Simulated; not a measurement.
The system is Sn2Pt.

```
Pt Sn
1.0
     0.00000    3.21250    3.21250
     3.21250    0.00000    3.21250
     3.21250    3.21250    0.00000
Pt Sn
1 2
Direct
  0.00000 0.00000 0.00000
  0.75000 0.75000 0.75000
  0.25000 0.25000 0.25000
```

```yaml
Program: an electronic-structure code
Task: relaxation of cell and atoms
Functional: r2SCAN
Dispersion: D3(BJ)-ATM
Potentials_or_basis: built-in PAW
Cutoff: "500 eV (not typed: the program's choice for these potentials)"
k_mesh: 7 × 7 × 7
Occupations: fermi-dirac, width 0.05 eV
Spin: no spin polarisation
```

At the start: volume 22.10 Å³/atom.

Problem. How do energy, volume and symmetry change on relaxing?

Solution. It ends after 4 steps and the volume is 22.49 Å³/atom (+1.7 %); space group Fm-3m (No. 225, to 0.05 Å).

Step by step:
```tsv
step	energy change (eV)	largest force (eV/Å)	volume (Å³)
1	0.0000	0.0000	66.31
2	-0.0069	0.0000	67.52
3	-0.0070	0.0000	67.46
4	-0.0071	0.0000	67.46
```

Final structure:
```
Pt Sn
1.0
     0.00000    3.23100    3.23100
     3.23100    0.00000    3.23100
     3.23100    3.23100    0.00000
Pt Sn
1 2
Direct
  0.00000 0.00000 0.00000
  0.75000 0.75000 0.75000
  0.25000 0.25000 0.25000
```

Caveat: the plane-wave basis is chosen anew once the cell has moved, so the energies of steps on either side of that aren't comparable; pairwise dispersion overbinds metals, which lowers pressure and volume; the PAW data sets come from PBE, with cores solved anew for the run's functional, which leaves a small shift of forces and pressure.

Time and hardware: the run behind this (3 atoms in its input) took 8.2 s of wall time on 2 threads of Intel Xeon 6975P-C (Granite Rapids), with a peak memory of 0.65 GiB. Launch command: `dft run input.yaml --threads 2 --pin off --max-ram 5632MiB --backend cpu --events-out ev --progress --plain --runs-dir out`. The host was shared with other jobs. The program was a development build.
